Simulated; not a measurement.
Input and command of a calculation (plane waves; scalar-relativistic PAW potentials unless the input names others):

```yaml
crystal:
  lattice:
    - [2.6115578418, 1.507783623, 4.5982666595]
    - [-2.6115578418, 1.507783623, 4.5982666595]
    - [0.0, -3.0155672459, 4.5982666595]
  atoms:
    - { symbol: Li, position: [0.2495397918, 0.2502301041, 0.2502301041] }
    - { symbol: Li, position: [0.7495397918, 0.7502301041, 0.7502301041] }
    - { symbol: Nb, position: [-0.001676609, 0.0037720529, -0.0020954439] }
    - { symbol: Nb, position: [0.498323391, 0.4979045561, 0.5037720529] }
    - { symbol: O, position: [0.1407261727, 0.3407160969, 0.755382697] }
    - { symbol: O, position: [0.739234606, 0.1489333486, 0.3881821122] }
    - { symbol: O, position: [0.3799749363, 0.755382697, 0.1014673333] }
    - { symbol: O, position: [0.8799749363, 0.6014673333, 0.255382697] }
    - { symbol: O, position: [0.239234606, 0.8881821122, 0.6489333486] }
    - { symbol: O, position: [0.6407261727, 0.255382697, 0.8407160969] }
basis:
  ecutwfc: 420
kpoints:
  mp_grid: { grid: [6, 6, 6] }
hamiltonian:
  xc: pbe
scf:
  occupations: { method: fermi_dirac, width: 0.3 }
  n_extra_bands: 0
  max_iter: 75
output:
  forces: true
  eigenvalues: true
  stress: true
```

```bash
dft run input.yaml --threads 2 --pin off --max-ram 5120MiB --backend cpu --events-out ev --progress --plain --runs-dir out
```

Problem. What is wrong with this input?

Solution. The program refuses it, because of too few bands (scf.n_extra_bands: not typed → 0). Also changed, but not at fault: scf.occupations: {"method": "gaussian", "width": 0.05} → {"method": "fermi_dirac", "width": 0.3}. With the sound run's settings it is accepted.

Abridged log:
```
Error: inconsistent input (scf.n_extra_bands, scf.occupations.method): n_bands = 34 leaves no empty band above the 34 bands per channel that the deck's 68 electrons occupy, and the occupations search for the Fermi level (a smearing at a finite width, or tetrahedra): a level found among occupied bands alone can fill a metal as an insulator; raise scf.n_extra_bands until at least 35 bands are solved (omitted, it auto-derives to 47) (see scf.n_extra_bands in the input reference)
```